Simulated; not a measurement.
Te2Au: projected DOS by orbital

```xyz
3
Lattice="3.5945 -2.2035 0.0000 3.5945 2.2035 0.0000 -0.0035 0.0000 5.0690" Properties=species:S:1:pos:R:3 pbc="T T T"
Te    4.9464    0.0000    3.6101
Te    2.2391    0.0000    1.4589
Au    0.0000    0.0000    0.0000
```

Atom numbers follow the list: Te1, Te2, Au3.

The cell comes from COD entry 9011278, which wasn't checked; take it as a given geometry.

Spin–orbit coupling is left out, though it moves levels of the heavy atoms by tenths of an eV or more.

Theory: DFT, PBE, all-electron LAPW, scalar-relativistic.

Numerical set-up: a Γ-centred 10×10×7 k mesh, Fermi–Dirac smearing of 0.08 eV, basis error target 0.5 meV/atom, no spin polarisation.

States per eV for one atom of each kind, in 0.4 eV bins named by their centres, from the Fermi level, projected on a minimal set of Löwdin-orthogonalised atomic shells; orbitals are real harmonics on the Cartesian axes, equal curves share a column, and empty bins are left out, as is all above 6.9 eV, near the top of the computed bands.

Au3 5d:

```
# E all dz2 dxz dyz dx2-y2 dxy
-12.7 0.01 0.00 0.00 0.00 0.00 0.00
-12.3 0.03 0.00 0.01 0.00 0.01 0.00
-11.9 0.10 0.00 0.05 0.02 0.02 0.01
-11.5 0.07 0.00 0.03 0.01 0.02 0.01
-11.1 0.12 0.00 0.04 0.02 0.03 0.02
-10.7 0.08 0.00 0.04 0.01 0.03 0.01
-10.3 0.01 0.00 0.00 0.00 0.00 0.00
-6.7 0.04 0.00 0.02 0.01 0.01 0.01
-6.3 0.43 0.04 0.13 0.07 0.11 0.07
-5.9 1.52 0.16 0.53 0.15 0.44 0.24
-5.5 3.23 0.28 1.07 0.43 0.58 0.87
-5.1 2.84 0.58 0.38 0.76 0.40 0.72
-4.7 4.73 0.92 0.44 1.45 0.97 0.96
-4.3 5.96 1.96 0.90 0.83 1.27 1.00
-3.9 1.65 0.33 0.41 0.40 0.33 0.18
-3.5 0.76 0.29 0.13 0.11 0.10 0.14
-3.1 0.52 0.12 0.08 0.09 0.09 0.14
-2.7 0.46 0.10 0.07 0.08 0.09 0.12
-2.3 0.38 0.06 0.07 0.08 0.07 0.10
-1.9 0.28 0.03 0.05 0.07 0.06 0.07
-1.5 0.22 0.02 0.04 0.07 0.04 0.05
-1.1 0.17 0.01 0.04 0.05 0.03 0.04
-0.7 0.18 0.01 0.05 0.05 0.04 0.03
-0.3 0.16 0.01 0.05 0.04 0.03 0.02
0.1 0.17 0.01 0.06 0.03 0.04 0.02
0.5 0.20 0.01 0.08 0.04 0.04 0.03
0.9 0.22 0.01 0.08 0.05 0.04 0.04
1.3 0.16 0.01 0.06 0.03 0.04 0.02
1.7 0.06 0.00 0.03 0.01 0.02 0.01
2.1 0.01 0.00 0.01 0.00 0.00 0.00
2.5 0.01 0.00 0.00 0.00 0.00 0.00
2.9 0.02 0.00 0.00 0.00 0.01 0.01
3.3 0.03 0.00 0.01 0.00 0.01 0.01
3.7 0.02 0.00 0.01 0.00 0.01 0.00
4.1 0.01 0.00 0.00 0.00 0.00 0.00
4.5 0.01 0.00 0.00 0.00 0.00 0.00
4.9 0.01 0.00 0.00 0.00 0.00 0.00
6.5 0.01 0.00 0.00 0.00 0.00 0.00
```

Te1 5p:

```
# E all pz px py
-13.1 0.01 0.00 0.00 0.00
-12.7 0.02 0.01 0.01 0.01
-12.3 0.05 0.02 0.01 0.02
-11.9 0.05 0.01 0.02 0.03
-11.5 0.04 0.02 0.01 0.01
-11.1 0.06 0.04 0.01 0.02
-10.7 0.02 0.02 0.00 0.00
-10.3 0.01 0.00 0.00 0.00
-6.7 0.05 0.01 0.03 0.01
-6.3 0.40 0.12 0.20 0.09
-5.9 0.77 0.28 0.29 0.21
-5.5 1.02 0.30 0.30 0.42
-5.1 0.59 0.18 0.15 0.26
-4.7 0.38 0.10 0.16 0.12
-4.3 0.27 0.07 0.10 0.10
-3.9 0.34 0.12 0.12 0.11
-3.5 0.49 0.21 0.14 0.14
-3.1 0.66 0.25 0.22 0.19
-2.7 0.83 0.28 0.29 0.26
-2.3 0.93 0.29 0.34 0.30
-1.9 0.93 0.27 0.34 0.31
-1.5 0.77 0.20 0.36 0.21
-1.1 0.52 0.13 0.25 0.13
-0.7 0.50 0.16 0.15 0.19
-0.3 0.48 0.18 0.10 0.20
0.1 0.60 0.23 0.14 0.23
0.5 0.77 0.26 0.20 0.31
0.9 0.83 0.30 0.21 0.32
1.3 0.69 0.32 0.15 0.23
1.7 0.30 0.15 0.05 0.10
2.1 0.07 0.03 0.02 0.02
2.5 0.10 0.02 0.05 0.03
2.9 0.23 0.06 0.10 0.07
3.3 0.30 0.07 0.13 0.11
3.7 0.23 0.05 0.13 0.05
4.1 0.13 0.03 0.07 0.03
4.5 0.07 0.02 0.02 0.02
4.9 0.03 0.02 0.01 0.01
5.3 0.02 0.01 0.01 0.01
5.7 0.02 0.01 0.00 0.01
6.1 0.02 0.01 0.01 0.01
6.5 0.03 0.01 0.01 0.01
```

Te1 5s:

```
# E all
-13.1 0.15
-12.7 0.31
-12.3 0.56
-11.9 0.91
-11.5 0.63
-11.1 1.09
-10.7 0.48
-10.3 0.13
-6.3 0.02
-5.9 0.04
-5.5 0.04
-5.1 0.07
-4.7 0.05
-4.3 0.05
-3.9 0.06
-3.5 0.03
-3.1 0.02
-2.7 0.03
-2.3 0.03
-1.9 0.04
-1.5 0.03
-1.1 0.02
-0.7 0.03
-0.3 0.02
0.1 0.02
0.5 0.02
0.9 0.02
1.3 0.01
2.5 0.01
2.9 0.02
3.3 0.02
3.7 0.01
4.1 0.01
```

Au3 6s:

```
# E all
-13.1 0.08
-12.7 0.10
-12.3 0.09
-11.9 0.06
-11.5 0.09
-11.1 0.07
-10.7 0.02
-6.7 0.03
-6.3 0.22
-5.9 0.25
-5.5 0.14
-5.1 0.11
-4.7 0.12
-4.3 0.24
-3.9 0.28
-3.5 0.11
-3.1 0.05
-2.7 0.04
-2.3 0.04
-1.9 0.05
-1.5 0.05
-1.1 0.04
-0.7 0.05
-0.3 0.03
0.1 0.03
0.5 0.04
0.9 0.05
1.3 0.03
1.7 0.01
2.1 0.05
2.5 0.23
2.9 0.45
3.3 0.54
3.7 0.39
4.1 0.19
4.5 0.08
4.9 0.03
5.3 0.02
5.7 0.02
6.1 0.03
6.5 0.04
```

The run behind this (3 atoms in its input) took 77 s of wall time on one thread (processor not recorded). The program was a development build.
